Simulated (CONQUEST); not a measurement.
Write the native input for CONQUEST 1.3 that does the following.

| Property | Result |
| --- | --- |
| Task | single point |
| Functional | PBE |
| Potentials or basis | PseudoDojo NC PBE, DZP, grid cutoff 120 Ha |
| k mesh | 8 × 5 × 2 |
| Occupations | fermi-dirac, width 0.05 eV |
| Spin | no spin polarisation |
| Solver | diagonalisation |
| SCF tolerance | 1e-06 |

The system is Te2W.

```
W Te
1.0
     3.56155    0.00000    0.00000
     0.00000    6.16878    0.00000
     0.00000    0.00000   14.84723
W Te
4 8
Direct
  0.00000 0.33333 0.25000
  0.50000 0.83333 0.25000
  0.00000 0.66667 0.75000
  0.50000 0.16667 0.75000
  0.00000 0.66667 0.37082
  0.50000 0.16667 0.37082
  0.00000 0.33333 0.62918
  0.50000 0.83333 0.62918
  0.00000 0.33333 0.87082
  0.50000 0.83333 0.87082
  0.00000 0.66667 0.12918
  0.50000 0.16667 0.12918
```

Measurements of this composition are mostly on another form, of space group No. 31.

One way to write it, as run:

Conquest_input

```
IO.Title Te2W
IO.Coordinates coords.dat
IO.FractionalAtomicCoords T
IO.Iprint 2
IO.Iprint_init 1
General.NumberOfSpecies 2
General.PseudopotentialType hamann
AtomMove.TypeOfRun static
AtomMove.FullStress T
Grid.GridCutoff 120
DM.SolutionMethod diagon
Diag.MPMesh T
Diag.GammaCentred T
Diag.MPMeshX 8
Diag.MPMeshY 5
Diag.MPMeshZ 2
Diag.kT 0.00183747
minE.SCTolerance 1e-6
SC.MaxIters 100
IO.AtomChargeOutput T
SC.KerkerPreCondition T
SC.KerkerFactor 0.3
SC.LinearMixingFactor 0.3
IO.DumpChargeDensity T
IO.DumpTotPot T
%block ChemicalSpeciesLabel
1 183.850 W
2 127.600 Te
%endblock
```

coords.dat

```
    6.7303477448     0.0000000000     0.0000000000
    0.0000000000    11.6573042469     0.0000000000
    0.0000000000     0.0000000000    28.0571902835
12
  0.0000000000   0.3333333330   0.2500000000 1 T T T
  0.5000000000   0.8333333330   0.2500000000 1 T T T
  0.0000000000   0.6666666670   0.7500000000 1 T T T
  0.5000000000   0.1666666670   0.7500000000 1 T T T
  0.0000000000   0.6666666670   0.3708151000 2 T T T
  0.5000000000   0.1666666670   0.3708151000 2 T T T
  0.0000000000   0.3333333330   0.6291849000 2 T T T
  0.5000000000   0.8333333330   0.6291849000 2 T T T
  0.0000000000   0.3333333330   0.8708151000 2 T T T
  0.5000000000   0.8333333330   0.8708151000 2 T T T
  0.0000000000   0.6666666670   0.1291849000 2 T T T
  0.5000000000   0.1666666670   0.1291849000 2 T T T
```

Potentials or basis: PseudoDojo NC PBE, DZP, grid cutoff 120 Ha.

Command:

```console
$ Conquest
```

Results of the run:

| Property | Result |
| --- | --- |
| Pressure | 4.1 GPa |
| Largest force | 0.777 eV/Å |
| Band gap on the k mesh | 1.07 eV |

Caveat: the box holds several primitive cells, so bands are folded and the points are those of the box's own zone; spin-orbit coupling is left out, which moves the levels of the heavy elements; an odd mesh through Γ misses points on the zone boundary, where band edges often lie; this functional lacks dispersion, which binds the layers, so the pressure and a relaxed spacing across them are unreliable; the basis of atomic orbitals isn't converged, which shifts pressures, moduli and gaps.

Wall time 7 min on 1 thread of Intel(R) Xeon(R) Platinum 8259CL CPU @ 2.50GHz (Skylake/Cascade Lake) (shared host), peak memory 2.2 GiB.
